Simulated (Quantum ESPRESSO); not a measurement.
**ZrSe2 in Quantum ESPRESSO: convergence with density cutoff**

Input of the first run (density cutoff 180 Ry); the others differ in this setting and in those tied to it:

File pw.in:

```
&CONTROL
  calculation = 'scf'
  prefix = 'pwscf'
  outdir = './tmp'
  pseudo_dir = './pseudo'
  tprnfor = .true.
  tstress = .true.
  disk_io = 'nowf'
/
&SYSTEM
  ibrav = 0
  nat = 3
  ntyp = 2
  ecutwfc = 45
  ecutrho = 180
  nbnd = 19
  occupations = 'smearing'
  smearing = 'fd'
  degauss = 0.00734986
/
&ELECTRONS
  conv_thr = 6d-10
  electron_maxstep = 120
  mixing_beta = 0.5
/
ATOMIC_SPECIES
Zr    91.2240 zr_pbesol_v1.uspp.F.UPF
Se    78.9710 se_pbesol_v1.uspp.F.UPF
CELL_PARAMETERS angstrom
   3.7980000000    0.0000000000    0.0000000000
  -1.8990000000    3.2891644836    0.0000000000
   0.0000000000    0.0000000000    6.1920000000
ATOMIC_POSITIONS crystal
Zr    -0.0103920000   -0.0164240000    0.0128600000
Se     0.6655450000    0.3695430000    0.7514120000
Se     0.3289980000    0.6530580000    0.2480820000
K_POINTS automatic
7 7 4 0 0 0
```

Potentials or basis: GBRV 1.5 PBEsol.

Run with:

```sh
$ OMP_NUM_THREADS=1 pw.x -in pw.in > pw.out
```

The cell isn't the ideal one: atoms moved at random, drawn with an rms of 0.1 Å.

Hardware: 1 thread of Arm Neoverse V1, on a shared host.

```tsv
density cutoff	energy less the tightest run, at zero smearing (meV/atom)	SCF cycles	CPU time (s)	peak memory (GiB)
180 Ry	0.13	10	84	0.18
225 Ry	0.08	10	86	0.21
270 Ry	0.04	10	88	0.24
315 Ry	0.00	10	90	0.27
360 Ry	0.01	10	93	0.31
450 Ry	0.01	10	97	0.39
540 Ry	0.00	10	100	0.49
720 Ry	0.00	10	120	0.66
```

Against the tightest run, the energy stays within 1 meV/atom from 180 Ry on. The tightest run that finished is the yardstick and may itself not be fully converged.

Quantum ESPRESSO was version 7.5.
